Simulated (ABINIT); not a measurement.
**NbRu: band structure with r2SCAN**

Crystal: NbRu.

```
Ru Nb
1.0
     3.18400    0.00000    0.00000
     0.00000    3.18400    0.00000
     0.00000    0.00000    3.18400
Ru Nb
1 1
Cartesian
  1.5920 1.5920 1.5920
  0.0000 0.0000 0.0000
```

```
Program             : ABINIT 10.8.3 (patched build)
Task                : band structure
Functional          : r2SCAN
Potentials or basis : JTH PAW PBE v2.0
Cutoff              : 517 eV
k mesh              : 8 × 8 × 8
Occupations         : fermi-dirac, width 0.05 eV
Spin                : no spin polarisation
Fine-grid cutoff    : 1034.03 eV
```

| Quantity | Value |
| --- | --- |
| Pressure | -5.1 GPa |
| Band gap on the k mesh | none (metal or under the smearing width) |
| Valence electrons inside the program's atomic spheres | Ru 13.75; Nb 10.05 |

Levels at the corners of the path, in eV from the Fermi level:
| point | band 10 | band 11 | band 12 | band 13 | band 14 | band 15 | band 16 | band 17 | band 18 | band 19 |
| --- | --- | --- | --- | --- | --- | --- | --- | --- | --- | --- |
| Γ | -5.95 | -5.95 | -2.46 | -2.46 | -2.46 | 0.88 | 0.88 | 3.42 | 3.42 | 3.42 |
| X | -4.31 | -3.90 | -2.43 | -2.43 | -2.43 | -1.48 | -0.26 | -0.26 | 1.02 | 1.76 |
| M | -5.86 | -4.17 | -4.17 | -0.25 | 0.11 | 0.94 | 0.94 | 1.34 | 3.33 | 3.77 |
| Γ | -5.95 | -5.95 | -2.46 | -2.46 | -2.46 | 0.88 | 0.88 | 3.42 | 3.42 | 3.42 |
| R | -3.75 | -3.75 | -3.02 | -3.02 | -3.02 | -0.17 | -0.17 | 3.47 | 3.47 | 7.40 |
| X | -4.31 | -3.90 | -2.43 | -2.43 | -2.43 | -1.48 | -0.26 | -0.26 | 1.02 | 1.76 |

Run time: 110 s on 1 thread of Arm Neoverse V1 (shared host), peak memory 0.12 GiB.

Caveat: the PAW data sets were made with another functional, which shifts forces and pressure a little.
